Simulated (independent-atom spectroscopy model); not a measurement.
# Microprobe k-ratios of Na₂In₂GeSe₆

Material: Na₂In₂GeSe₆, density 4.095 g/cm³ (from a DFT-relaxed cell). k-ratios are calculated against notional pure-element standards by Monte Carlo with 8000 tracks; absorption is included, secondary fluorescence is not, and H to Be give no line.

Beam 15 keV at normal incidence, take-off angle 40°.

```csv
line,mass share (%),k-ratio,k / mass fraction,escaping fraction,mean depth (nm)
Na Kα,5.6,0.0365,0.65,0.45,460
In Lα,27.9,0.251,0.90,0.84,400
Ge Lα,8.8,0.0643,0.73,0.51,450
Se Lα,57.6,0.425,0.74,0.55,440
```

Run: 0.69 s of CPU time on 1 thread of Intel(R) Xeon(R) Processor @ 2.60GHz (shared host), peak memory 0.87 GiB. The time includes the standards where they had not yet been cached.
